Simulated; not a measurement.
Mg2PbO4, one structure, two calculations

Cell: a computed structure from the Materials Project (it need not be an observed phase), taken as it stands.

```cif
data_Mg2PbO4
_symmetry_space_group_name_H-M 'Pbam'
_symmetry_Int_Tables_number 55
_cell_length_a 5.3633
_cell_length_b 9.7731
_cell_length_c 3.1865
_cell_angle_alpha 90.000
_cell_angle_beta 90.000
_cell_angle_gamma 90.000
loop_
_atom_site_label
_atom_site_type_symbol
_atom_site_symmetry_multiplicity
_atom_site_Wyckoff_symbol
_atom_site_fract_x
_atom_site_fract_y
_atom_site_fract_z
Mg Mg 4 g 0.0542 0.3172 0.0000
Pb Pb 2 b 0.0000 0.0000 0.5000
O7 O 4 h 0.1739 0.7967 0.5000
O8 O 4 g 0.2651 0.0475 0.0000
```

One atom of each set is listed.

First run. Method: Kohn–Sham DFT, PBE, plane waves and PAW, scalar-relativistic, 420 eV cutoff, Γ-centred 5×3×8 k-points, Fermi–Dirac smearing 0.02 eV.

| site | V_zz (10²¹ V/m²) | η |
| --- | --- | --- |
| Mg | 1.50 | 0.90 |
| Pb | 10.38 | 0.58 |
| O7 | 4.83 | 0.43 |
| O8 | -6.12 | 0.27 |

Second run. The same atoms and settings, except that the cutoff is 550 eV.

(1) What does the second run give?

Results:

(1) 

```csv
site,V_zz,η,change of V_zz
Mg,1.50,0.90,0.00
Pb,10.36,0.58,-0.02
O7,4.84,0.43,+0.01
O8,-6.13,0.27,-0.01
```

No V_zz moves by more than 0.02.

Spin–orbit coupling is left out, which by the program's warning shifts gradients at and beside heavy atoms such as Pb by some per cent, and by up to a factor of two.

Run times: of two timed runs behind this (inputs of 14 atoms), the shorter took 31 s of wall time and the longer 49 s, on one thread of Arm Neoverse V2. Launch command: `dft run input.yaml --threads 1 --pin off --max-ram 2560MiB --backend cpu --events-out ev --progress --plain --runs-dir out`. The hosts were shared, so the times are rough. The program was a development build.
